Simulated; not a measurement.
The system is PbS.

```
CELL_PARAMETERS angstrom
2.07995 -5.99130 0.00000
2.07995 5.99130 0.00000
0.00000 0.00000 4.27932
ATOMIC_POSITIONS crystal
Pb 0.13056 0.86944 0.25000
Pb 0.86944 0.13056 0.75000
S 0.35480 0.64520 0.25000
S 0.64520 0.35480 0.75000
```

Measurements of this composition are mostly on another form, of space group No. 225.

| Quantity | Value |
| --- | --- |
| Program | unnamed code |
| Task | relaxation of cell and atoms |
| Functional | RPBE |
| Dispersion | D3(BJ) |
| Potentials or basis | built-in PAW |
| Cutoff | 420 eV (not typed: the program's choice for these potentials) |
| k mesh | 7 × 7 × 6 |
| Occupations | fermi-dirac, width 0.05 eV |
| Spin | no spin polarisation |

At the start: volume 26.66 Å³/atom.

Question: Where does the relaxation end?

Answer: It ends after 10 steps and the volume is 20.14 Å³/atom (-24.5 %); space group Cmcm (No. 63, to 0.05 Å).

The path:
```csv
step,energy change (eV),largest force (eV/Å),volume (Å³)
1,0.0000,0.1233,106.65
2,-0.8008,0.5883,92.36
3,-1.1732,0.3219,84.38
4,-1.2349,0.5160,79.07
5,-1.2823,0.1197,80.57
6,-1.2991,0.0397,80.51
7,-1.3001,0.0336,80.59
8,-1.3003,0.0063,80.58
9,-1.3003,0.0007,80.55
10,-1.2984,0.0011,80.55
```

Final structure:
```
Pb S
1.0
     1.85062   -5.17425    0.00000
     1.85062    5.17425    0.00000
     0.00000    0.00000    4.20614
Pb S
2 2
Direct
  0.11871 0.88129 0.25000
  0.88129 0.11871 0.75000
  0.37400 0.62600 0.25000
  0.62600 0.37400 0.75000
```

Caveat: the volume moved by over 15 %; the plane-wave basis is chosen anew once the cell has moved, so the energies of steps on either side of that aren't comparable; the PAW data sets come from PBE, with cores solved anew for the run's functional, which leaves a small shift of forces and pressure.

Timing: the RPBE+D3(BJ) cell relaxation behind this (4 atoms in its input) took 68 s on 2 threads of Intel Xeon at 2.7 GHz, with a peak memory of 0.51 GiB. Command: `dft run input.yaml --threads 2 --pin off --max-ram 5632MiB --backend cpu --events-out ev --progress --plain --runs-dir out`. The host was shared, and the program was a development build.
